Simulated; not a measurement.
LaSi3Ir:

```
Ir La Si
1.0
    -2.13900    2.13900    4.91500
     2.13900   -2.13900    4.91500
     2.13900    2.13900   -4.91500
Ir La Si
1 1 3
Direct
  0.65530 0.65530 0.00000
  0.00000 0.00000 0.00000
  0.41120 0.41120 0.00000
  0.26150 0.76150 0.50000
  0.76150 0.26150 0.50000
```

Base run:

* Program: an electronic-structure code
* Functional: LDA
* Potentials or basis: built-in PAW
* Cutoff: 420 eV (not typed: the program's choice for these potentials)
* k mesh: 9 × 9 × 9
* Occupations: fermi-dirac, width 0.05 eV
* Spin: no spin polarisation

Its results: band gap on the k mesh none (metal or under the smearing width); pressure -4.0 GPa; largest force 0.298 eV/Å.

**Question.** The run is repeated on the same cell with these changes: functional from LDA to PBEsol. What comes out?

**Answer.** Band gap on the k mesh none (metal or under the smearing width); pressure -1.6 GPa; largest force 0.309 eV/Å.

PBEsol binds less tightly than LDA, so the same cell stands under more pressure.

Caveats: spin-orbit coupling is left out, which moves the levels of the heavy elements; the PAW data sets come from PBE, with cores solved anew for the run's functional, which leaves a small shift of forces and pressure.

Wall times with 5 atoms in the input: PBEsol band structure, 10 s; LDA band structure, 11 s. They ran on 2 threads of Intel Xeon 6975P-C (Granite Rapids). Each time covers all that its run computed. The hosts were shared, so the times are rough. The program was a development build.
